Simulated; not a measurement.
Band structure of SrSi2

```xyz
6
Lattice="-2.2190 2.2190 6.9150 2.2190 -2.2190 6.9150 2.2190 2.2190 -6.9150" Properties=species:S:1:pos:R:3 pbc="T T T"
Sr    0.0000    0.0000    0.0000
Sr    0.0000    2.2190    3.4575
Si    0.0000    0.0000    5.7256
Si    2.2190    0.0000    2.2681
Si    2.2190    0.0000    4.6469
Si    0.0000    0.0000    8.1044
```

Atom numbers follow the list: Sr1, Sr2, Si3, Si4, Si5, Si6.

The cell is COD entry 1527358, as deposited and not checked against the literature; nothing was relaxed.

Computed with DFT, PBE, all-electron LAPW, scalar-relativistic.

The runs use a Γ-centred 11×11×11 k mesh, Fermi–Dirac smearing of 0.08 eV, basis error target 1 meV/atom, no spin polarisation.

Points in fractions of the reciprocal vectors of this cell: Γ (0, 0, 0), X (0, 0, 0.5), P (0.25, 0.25, 0.25), N (0, 0.5, 0), M (0.5, 0.5, -0.5), S (0.276, 0.724, -0.276), S0 (-0.276, 0.276, 0.276). The path joins them by straight lines in the order Γ–X–P–N–Γ–M–S–S0–Γ; legs that retrace an earlier one aren't tabulated. Energies are in eV from the Fermi level.

Question: Is there a gap?

Answer: none: bands cross the Fermi level, a metal.

Question: List the levels between -8 and 4 eV at the symmetry points.

Answer: 
Γ: -7.62, -3.21 (×2), -2.14, -1.86, -1.81 (×2), -0.76, 0.59, 1.12, 1.87, 2.63 (×2), 2.84, 2.97 (×2), 3.66
X: -6.95 (×2), -3.56 (×2), -2.18 (×2), -1.72 (×2), 1.67 (×2), 3.40 (×2)
P: -6.95 (×2), -3.55 (×2), -2.33 (×2), -1.53 (×2), 1.39 (×2)
N: -7.72, -5.30, -3.42, -3.23, -3.16, -1.12, -0.72, -0.40, -0.19, 0.60, 2.23, 2.80, 3.49, 3.74
M: -5.03 (×2), -3.22 (×2), -1.67 (×2), -1.50 (×2), 1.10 (×2), 2.09 (×2), 3.01 (×2), 3.46 (×2)
S: -7.50, -5.08, -3.99, -3.42, -2.29, -1.38, -0.93, -0.52 (×2), 1.67, 2.41, 2.87, 3.03, 3.13, 3.60
S0: -7.50, -5.08, -3.99, -3.42, -2.29, -1.38, -0.93, -0.52 (×2), 1.67, 2.41, 2.87, 3.03, 3.13, 3.60

The run behind this (6 atoms in its input) took 1.8 min of wall time on 2 threads of Arm Neoverse V2. Launch command: `dft run input.yaml --threads 2 --pin off --max-ram 6144MiB --backend cpu --events-out ev --progress --plain --runs-dir out`. The host was shared with other jobs. The program was a development build.
